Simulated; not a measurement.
# Compressing ZnSe: a fit and a missing row

ZnSe, P6_3mc, a = 4.048 Å, c = 6.646 Å. This isn't the usual stable structure of the compound. The program: PBE, PAW, 420 eV, Γ-centred 9×9×4 mesh on 4 atoms, Gaussian smearing 0.02 eV; no spin polarisation. Shape and atoms are relaxed at each volume; pressure is positive in compression.

```
V (Å³/atom) P (GPa)
     20.750        ?
     21.458     6.56
     22.165     3.99
     22.873     1.83
     23.580    -0.01
     24.287    -1.57
     24.995    -2.88
     25.938    -4.33
```

Q: Take V0 = 23.580 Å³/atom, count pressures from its P0 = -0.01 GPa, fit the third-order Birch–Murnaghan form to the other rows, and predict the missing pressure.

A: With the Eulerian strain f = ½[(V0/V)^(2/3) − 1] and y = (P − P0)/[3f(1 + 2f)^(5/2)], the form is the line y = B0 + 1.5 B0 (B0′ − 4) f. Rows (f, y): 0.03244, 57.7; 0.02106, 57.1; 0.01025, 56.9; -0.00975, 56.0; -0.01905, 55.3; -0.03078, 54.8. Means f = 0.0006950, y = 56.300; Σ(Δf)² = 0.003003, ΣΔfΔy = 0.1366; the slope is their ratio. y = 56.27 + 45.47 f GPa, so B0 = 56.3 GPa and B0′ = 4 + 2 × (45.47)/(3 × 56.27) = 4.54. At V = 20.750, f = 0.04449, y = 58.29 and P = 9.62 GPa. The run gave 9.59 GPa, so the fit is 0.03 GPa too high, a small miss on the scale of the series.

Cost: 8 runs of about 4.3 core-minutes in all, on Intel Xeon Platinum 8259CL (Skylake/Cascade Lake) (shared hosts).